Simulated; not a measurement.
# BiF₃: strain and displacement

```xyz
4
Lattice="0.0000 2.8927 2.8927 2.8927 0.0000 2.8927 2.8927 2.8927 0.0000" Properties=species:S:1:pos:R:3 pbc="T T T"
Bi    0.0000    0.0000    0.0000
F     2.8927    2.8927    2.8927
F     1.4463    1.4463    1.4463
F     4.3390    4.3390    4.3390
```

Atom numbers follow the list: Bi1, F2, F3, F4.

The cell comes from COD entry 7202529, which wasn't checked; take it as a given geometry.

Spin–orbit coupling is left out, though it moves levels of the heavy atoms by tenths of an eV or more.

Level of theory: DFT, LDA, PAW with the program's default frozen-core files, scalar-relativistic.

Numerical set-up: a Γ-centred 8×8×8 k mesh, Fermi–Dirac smearing of 0.01 eV, cutoff 420 eV, no spin polarisation; the PAW files were made with PBE, and the program remakes their frozen cores for this functional.

The unchanged cell is at -11.27 GPa.

x, y and z are the Cartesian axes of the cell as listed; fractional coordinates follow a strain, and an engineering shear is twice the off-diagonal strain component.

Vzz stands for the principal value of largest size of the field-gradient tensor, whatever its axis.

No spin–orbit coupling: at heavy atoms the gradients can be off by tens of per cent for that reason.

Problem. One change gave: energy change +2.9 meV/atom; stress change (xx, yy, zz, yz, xz, xy) 0.18, 0.18, 0.18, -1.33, -1.33, -1.33 GPa, compression positive; change of the force on F4 (-0.081, -0.081, -0.081) eV/Å; Vzz in 10²¹ V/m²: Bi1 0 → 6.11 (η = 0.00), F2 0 → 0.64 (η = 0.00), F3 0 → -0.15 (η = 0.00); gap on the k mesh 3.88 → 3.86 eV. Which change was it?
A. equal xy, yz and zx engineering shear strains of +1 %
B. equal xy, yz and zx engineering shear strains of -2 %
C. equal xy, yz and zx engineering shear strains of -1 %
D. equal xy, yz and zx engineering shear strains of +2 %

Solution. D. For equal xy, yz and zx engineering shear strains of -2 %: energy change +3.2 meV/atom; stress change (xx, yy, zz, yz, xz, xy) 0.20, 0.20, 0.20, 1.54, 1.54, 1.54 GPa, compression positive; change of the force on F3 (-0.071, -0.071, -0.071) eV/Å; Vzz in 10²¹ V/m²: Bi1 0 → -7.04 (η = 0.00), F2 0 → -0.66 (η = 0.00), F3 0 → 0.11 (η = 0.00); gap on the k mesh 3.88 → 3.86 eV. For equal xy, yz and zx engineering shear strains of -1 %: energy change +0.8 meV/atom; stress change (xx, yy, zz, yz, xz, xy) 0.05, 0.05, 0.05, 0.74, 0.74, 0.74 GPa, compression positive; change of the force on F3 (-0.037, -0.037, -0.037) eV/Å; Vzz in 10²¹ V/m²: Bi1 0 → -3.40 (η = 0.00), F2 0 → -0.33 (η = 0.00), F3 0 → 0.06 (η = 0.00); gap on the k mesh 3.88 → 3.87 eV. For equal xy, yz and zx engineering shear strains of +1 %: energy change +0.8 meV/atom; stress change (xx, yy, zz, yz, xz, xy) 0.05, 0.05, 0.05, -0.69, -0.69, -0.69 GPa, compression positive; change of the force on F4 (-0.039, -0.039, -0.039) eV/Å; Vzz in 10²¹ V/m²: Bi1 0 → 3.17 (η = 0.00), F2 0 → 0.32 (η = 0.00), F3 0 → -0.07 (η = 0.00); gap on the k mesh 3.88 → 3.87 eV.

Timing: 5 timed runs behind this (inputs of 4 atoms) took 5.7 to 25 s of wall time each (median 5.8 s), on one thread of Arm Neoverse V1. Launch command: `dft run input.yaml --threads 1 --pin off --max-ram 4096MiB --backend cpu --events-out ev --progress --plain --runs-dir out`. The hosts were shared with other jobs. The program was a development build.
